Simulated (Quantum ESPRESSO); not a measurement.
# AlAs (F-43m) in Quantum ESPRESSO: further runs

The runs below take AlAs through dielectric tensor, with PBEsol.

Program: Quantum ESPRESSO 7.5. These are calculated values, not measurements. Logs are shortened: lines on timing, memory, paths and dates and some standing lists are left out, and cuts for length are marked.

**The experiment to reproduce.**

A printed reference work, textbook reports, for a bulk crystal of AlAs: high-frequency dielectric constant 8.16.

How close the calculation comes is told below.

## 1. The crystal as given

It takes space group F-43m (No. 216, cubic). Conventional cell: a = 5.661 Å, b = 5.661 Å, c = 5.661 Å, α = 90.00°, β = 90.00°, γ = 90.00°. As (site symmetry -43m) has 4 Al at 2.45 Å as nearest neighbours. Around Al (site symmetry -43m) lie 4 As at 2.45 Å.

## 2. Dielectric tensor, PBEsol

File pw.in:

```
&CONTROL
  calculation = 'scf'
  prefix = 'pwscf'
  outdir = './tmp'
  pseudo_dir = './pseudo'
  tprnfor = .true.
  tstress = .true.
  disk_io = 'low'
/
&SYSTEM
  ibrav = 0
  nat = 2
  ntyp = 2
  ecutwfc = 84
  nbnd = 15
  occupations = 'smearing'
  smearing = 'fd'
  degauss = 0.00367493
/
&ELECTRONS
  conv_thr = 4d-10
  electron_maxstep = 120
  mixing_beta = 0.5
/
ATOMIC_SPECIES
As    74.9216 As.upf
Al    26.9815 Al.upf
CELL_PARAMETERS angstrom
   0.0000000000    2.8304000000    2.8304000000
   2.8304000000    0.0000000000    2.8304000000
   2.8304000000    2.8304000000    0.0000000000
ATOMIC_POSITIONS crystal
As     0.7500000000    0.7500000000    0.7500000000
Al     0.0000000000    0.0000000000    0.0000000000
K_POINTS automatic
8 8 8 0 0 0
```

File scf2.in:

```
&CONTROL
  calculation = 'scf'
  prefix = 'pwscf'
  outdir = './tmp'
  pseudo_dir = './pseudo'
  tprnfor = .true.
  tstress = .true.
  disk_io = 'low'
/
&SYSTEM
  ibrav = 0
  nat = 2
  ntyp = 2
  ecutwfc = 84
  nbnd = 15
  occupations = 'fixed'
/
&ELECTRONS
  conv_thr = 1d-13
  electron_maxstep = 120
  mixing_beta = 0.5
  startingpot = 'file'
  startingwfc = 'file'
/
ATOMIC_SPECIES
As    74.9216 As.upf
Al    26.9815 Al.upf
CELL_PARAMETERS angstrom
   0.0000000000    2.8304000000    2.8304000000
   2.8304000000    0.0000000000    2.8304000000
   2.8304000000    2.8304000000    0.0000000000
ATOMIC_POSITIONS crystal
As     0.7500000000    0.7500000000    0.7500000000
Al     0.0000000000    0.0000000000    0.0000000000
K_POINTS automatic
8 8 8 0 0 0
```

File ph.in:

```
dielectric of AlAs
&INPUTPH
  prefix = 'pwscf'
  outdir = './tmp'
  tr2_ph = 1d-18
  fildyn = 'dyn'
  niter_ph = 90
  alpha_mix(1) = 0.7
  epsil = .true.
  trans = .false.
  zeu = .true.
/
0.0000000000 0.0000000000 0.0000000000
```

Potentials or basis: PseudoDojo 0.4.1 SR PBEsol standard.

Launch:

```console
$ OMP_NUM_THREADS=1 pw.x -in pw.in > pw.out
$ OMP_NUM_THREADS=1 pw.x -in scf2.in > scf2.out
$ OMP_NUM_THREADS=1 ph.x -in ph.in > ph.out
```

pw.out:

```text
This program is part of the open-source Quantum ESPRESSO suite
     for quantum simulation of materials; please cite
[... 9 lines left out ...]
     --------------------
     sticks:   dense  smooth     PW     G-vecs:    dense   smooth      PW
     Sum        1333    1333    379                31879    31879    5029

     Using Slab Decomposition

     bravais-lattice index     =            0
     lattice parameter (alat)  =       7.5642  a.u.
     unit-cell volume          =     306.0343 (a.u.)^3
     number of atoms/cell      =            2
     number of atomic types    =            2
     number of electrons       =        18.00
     number of Kohn-Sham states=           15
     kinetic-energy cutoff     =      84.0000  Ry
     charge density cutoff     =     336.0000  Ry
     scf convergence threshold =      4.0E-10
     mixing beta               =       0.5000
     number of iterations used =            8  plain     mixing
     Exchange-correlation= PBESOL
                           (   1   4  10   8   0   0   0)

     celldm(1)=   7.564177  celldm(2)=   0.000000  celldm(3)=   0.000000
     celldm(4)=   0.000000  celldm(5)=   0.000000  celldm(6)=   0.000000

     crystal axes: (cart. coord. in units of alat)
               a(1) = (   0.000000   0.707107   0.707107 )
               a(2) = (   0.707107   0.000000   0.707107 )
               a(3) = (   0.707107   0.707107   0.000000 )

     reciprocal axes: (cart. coord. in units 2 pi/alat)
               b(1) = ( -0.707107  0.707107  0.707107 )
               b(2) = (  0.707107 -0.707107  0.707107 )
               b(3) = (  0.707107  0.707107 -0.707107 )

     PseudoPot. # 1 for As read from file:
     As.upf
     Pseudo is Norm-conserving + core correction, Zval = 15.0
     Generated using ONCVPSP code by D. R. Hamann
     Using radial grid of 1342 points,  6 beta functions with:
                l(1) =   0
                l(2) =   0
                l(3) =   1
                l(4) =   1
                l(5) =   2
                l(6) =   2

     PseudoPot. # 2 for Al read from file:
     Al.upf
     Pseudo is Norm-conserving + core correction, Zval =  3.0
     Generated using ONCVPSP code by D. R. Hamann
     Using radial grid of 1876 points,  6 beta functions with:
                l(1) =   0
                l(2) =   0
                l(3) =   1
                l(4) =   1
                l(5) =   2
                l(6) =   2

     atomic species   valence    mass     pseudopotential
     As               15.00    74.92160     As( 1.00)
     Al                3.00    26.98150     Al( 1.00)

     24 Sym. Ops. (no inversion) found

   Cartesian axes

     site n.     atom                  positions (alat units)
         1        As     tau(   1) = (   1.0606602   1.0606602   1.0606602  )
         2        Al     tau(   2) = (   0.0000000   0.0000000   0.0000000  )

     number of k points=    29  Fermi-Dirac smearing, width (Ry)=  0.0037
                       cart. coord. in units 2pi/alat
        k(    1) = (   0.0000000   0.0000000   0.0000000), wk =   0.0039062
        k(    2) = (   0.0883883   0.0883883  -0.0883883), wk =   0.0312500
        k(    3) = (   0.1767767   0.1767767  -0.1767767), wk =   0.0312500
        k(    4) = (   0.2651650   0.2651650  -0.2651650), wk =   0.0312500
        k(    5) = (  -0.3535534  -0.3535534   0.3535534), wk =   0.0156250
        k(    6) = (   0.1767767   0.0000000   0.0000000), wk =   0.0234375
[... 21 lines left out ...]
        k(   28) = (  -0.7071068   0.1767767  -0.0000000), wk =   0.0468750
        k(   29) = (  -0.7071068   0.3535534   0.0000000), wk =   0.0234375

     Dense  grid:    31879 G-vectors     FFT dimensions: (  45,  45,  45)

     Initial potential from superposition of free atoms

     starting charge      17.9974, renormalised to      18.0000
     Starting wfcs are   13 randomized atomic wfcs +    2 random wfcs

     Self-consistent Calculation

     iteration #  1     ecut=    84.00 Ry     beta= 0.50
     Davidson diagonalization with overlap
     ethr =  1.00E-02,  avg # of iterations =  5.8

     Threshold (ethr) on eigenvalues was too large:
     Diagonalizing with lowered threshold

     Davidson diagonalization with overlap
     ethr =  3.42E-04,  avg # of iterations =  2.9

     total energy              =    -216.56482236 Ry
     estimated scf accuracy    <       0.06174590 Ry

     iteration #  2     ecut=    84.00 Ry     beta= 0.50
     Davidson diagonalization with overlap
     ethr =  3.43E-04,  avg # of iterations =  1.8
[... 57 lines left out ...]
     total energy              =    -216.57001740 Ry
     estimated scf accuracy    <          6.0E-10 Ry

     iteration # 11     ecut=    84.00 Ry     beta= 0.50
     Davidson diagonalization with overlap
     ethr =  3.34E-12,  avg # of iterations =  2.0

     End of self-consistent calculation

          k = 0.0000 0.0000 0.0000 (  3943 PWs)   bands (ev):

   -28.0667 -28.0667 -28.0667 -28.0547 -28.0547  -5.4907   6.4046   6.4046
     6.4046   8.3554  10.6734  10.6734  10.6734  15.4372  15.4385

          k = 0.0884 0.0884-0.0884 (  3945 PWs)   bands (ev):

   -28.0666 -28.0665 -28.0665 -28.0547 -28.0547  -5.3377   4.9581   6.2431
     6.2431   9.1244  10.9556  10.9556  11.0579  14.8026  14.8027
[... 83 lines left out ...]
   -28.0672 -28.0649 -28.0649 -28.0552 -28.0539  -3.6292   1.1991   3.7536
     4.3704   8.1885   9.4494  15.1421  15.3808  17.2325  18.1815

          k = 0.0000-0.5303 0.5303 (  3995 PWs)   bands (ev):

   -28.0668 -28.0652 -28.0650 -28.0550 -28.0541  -3.5533   1.2294   2.9546
     4.5947   8.5529  11.3185  14.5379  14.6599  15.0878  16.1549

          k =-0.7071 0.0000 0.0000 (  3984 PWs)   bands (ev):

   -28.0674 -28.0647 -28.0647 -28.0553 -28.0538  -3.5235   0.9683   4.2208
     4.2208   7.7302   8.6329  16.6692  16.6692  18.0404  19.0561

          k = 0.3536 0.1768 0.0000 (  3978 PWs)   bands (ev):

   -28.0668 -28.0658 -28.0657 -28.0549 -28.0544  -4.5584   2.6223   4.4342
     5.4233   9.9406  10.6291  11.6425  12.9047  14.5374  16.8035

          k =-0.2652-0.4419 0.6187 (  3980 PWs)   bands (ev):
[... 16 lines left out ...]
   -28.0666 -28.0656 -28.0649 -28.0549 -28.0542  -3.5984   1.2948   3.1677
     4.1827   9.5394  11.4609  12.4204  14.4888  15.4803  17.9661

          k = 0.0000-0.3536 0.5303 (  3987 PWs)   bands (ev):

   -28.0663 -28.0659 -28.0651 -28.0548 -28.0543  -3.6958   1.4134   3.0209
     4.5029  10.0031  11.6121  12.4024  14.1420  14.9379  16.3348

          k =-0.7071 0.1768-0.0000 (  3982 PWs)   bands (ev):

   -28.0671 -28.0651 -28.0647 -28.0551 -28.0540  -3.5074   1.1203   3.6888
     3.8414   8.8078   9.7495  14.4696  15.2179  16.9204  18.7795

          k =-0.7071 0.3536 0.0000 (  3996 PWs)   bands (ev):

   -28.0663 -28.0659 -28.0647 -28.0549 -28.0542  -3.4911   1.3202   3.1940
     3.5492  10.6432  12.0243  12.0496  12.3968  16.9417  18.7724

     the Fermi energy is     7.0751 ev

!    total energy              =    -216.57001740 Ry
     estimated scf accuracy    <          1.1E-10 Ry
     smearing contrib. (-TS)   =      -0.00000000 Ry
     internal energy E=F+TS    =    -216.57001740 Ry

     The total energy is F=E-TS. E is the sum of the following terms:
     one-electron contribution =    -135.19098043 Ry
     hartree contribution      =      74.85442911 Ry
     xc contribution           =     -49.19474004 Ry
     ewald contribution        =    -107.03872604 Ry

     convergence has been achieved in  11 iterations

     Forces acting on atoms (cartesian axes, Ry/au):

     atom    1 type  1   force =    -0.00000000   -0.00000000    0.00000000
     atom    2 type  2   force =     0.00000000    0.00000000   -0.00000000

     Total force =     0.000000     Total SCF correction =     0.000000

     Computing stress (Cartesian axis) and pressure

          total   stress  (Ry/bohr**3)                   (kbar)     P=        5.12
   0.00003482  -0.00000000  -0.00000000            5.12       -0.00       -0.00
  -0.00000000   0.00003482   0.00000000           -0.00        5.12        0.00
  -0.00000000   0.00000000   0.00003482           -0.00        0.00        5.12

=------------------------------------------------------------------------------=
   JOB DONE.
=------------------------------------------------------------------------------=
```

scf2.out:

```text
This program is part of the open-source Quantum ESPRESSO suite
     for quantum simulation of materials; please cite
[... 9 lines left out ...]
     --------------------
     sticks:   dense  smooth     PW     G-vecs:    dense   smooth      PW
     Sum        1333    1333    379                31879    31879    5029
[... 301 lines left out ...]
   0.00003507  -0.00000000   0.00000000            5.16       -0.00        0.00
  -0.00000000   0.00003507  -0.00000000           -0.00        5.16       -0.00
  -0.00000000  -0.00000000   0.00003507           -0.00       -0.00        5.16

=------------------------------------------------------------------------------=
   JOB DONE.
=------------------------------------------------------------------------------=
```

ph.out:

```text
This program is part of the open-source Quantum ESPRESSO suite
     for quantum simulation of materials; please cite
         "P. Giannozzi et al., J. Phys.:Condens. Matter 21 395502 (2009);
         "P. Giannozzi et al., J. Phys.:Condens. Matter 29 465901 (2017);
         "P. Giannozzi et al., J. Chem. Phys. 152 154105 (2020);
     in publications or presentations arising from this work. More details at

     IMPORTANT: XC functional enforced from input :
[... 188 lines left out ...]
      E*z (       -0.00000       -0.00000        2.14733 )

     INITIALIZATION:

     DIELECTRIC CONSTANT AND EFFECTIVE CHARGES:

      Additional routines

=------------------------------------------------------------------------------=
   JOB DONE.
=------------------------------------------------------------------------------=
```

Run time: 10 min. Hardware: 1 thread of Intel Xeon at 2.50GHz (Skylake/Cascade Lake), shared host; peak memory 0.09 GiB.

Results:

```
Free energy                             : -2946.5852 eV
Pressure                                : 0.5 GPa
Band gap on the k mesh                  : 1.33 eV, indirect (least direct gap 1.95 eV)
Electronic dielectric tensor (diagonal) : 10.00
Born charges (mean of the diagonal)     : As -2.19; Al +2.11 e
```

Electronic dielectric tensor:
```
10.00  0.00  0.00
 0.00 10.00  0.00
 0.00  0.00 10.00
```

Born effective charge tensors (e):
atom 1, As
```
-2.19  0.00  0.00
 0.00 -2.19  0.00
 0.00  0.00 -2.19
```
atom 2, Al
```
2.11 0.00 0.00
0.00 2.11 0.00
0.00 0.00 2.11
```

Caveat: the mesh is thin for the dielectric tensor, Born charges and intensities, which usually come out too large; on a mesh that holds Γ this program's dielectric tensor can be off by some percent beyond the error of the mesh; the Born charges break their sum rule by 0.08 e, a sign of too thin a mesh.

[end of part 1 of 2]
